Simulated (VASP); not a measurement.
TiH2, 3 atoms in the cell. Symmetry: I4/mmm, No. 139, tetragonal system. The conventional cell has a = 3.202 Å, b = 3.202 Å, c = 4.168 Å, α = 90.00°, β = 90.00°, γ = 90.00°. Around Ti (site symmetry 4/mmm) lie 8 H at 1.91 Å. Around H (site symmetry -4m2) lie 4 Ti at 1.91 Å and 2 H at 2.08 Å. The cell comes from a database or a generator and needn't be the stable form of this composition.

```yaml
Program: VASP 6.6.1
Task: relaxation of cell and atoms
Functional: PBE
Dispersion: D3(BJ)
Potentials_or_basis: VASP PAW PBE potentials, release 64 (Ti_sv, H)
Cutoff: 600 eV
k_mesh: 18 × 18 × 18
Occupations: gaussian, width 0.1 eV
Spin: no spin polarisation
Further_INCAR_settings: ALGO = Normal; EDIFF = 1e-07; IBRION = 2; EDIFFG = -0.005; NSW = 90; ISIF = 3
```

Potentials or basis: VASP PAW PBE potentials, release 64 (Ti_sv, H).

Launch:

```bash
$ cat potpaw_PBE.64/Ti_sv/POTCAR potpaw_PBE.64/H/POTCAR > POTCAR
$ mpirun -np 1 vasp_std > vasp.out
```

Hardware: 1 thread of Intel(R) Xeon(R) Platinum 8259CL CPU @ 2.50GHz (Skylake/Cascade Lake) (shared host).

How long does it take, and how much memory?

It took 9.7 min on 1 thread of Intel(R) Xeon(R) Platinum 8259CL CPU @ 2.50GHz (Skylake/Cascade Lake), with other jobs on the host, peak memory 0.31 GiB. Counts: scf iterations 43, k points 480, ion steps 5.
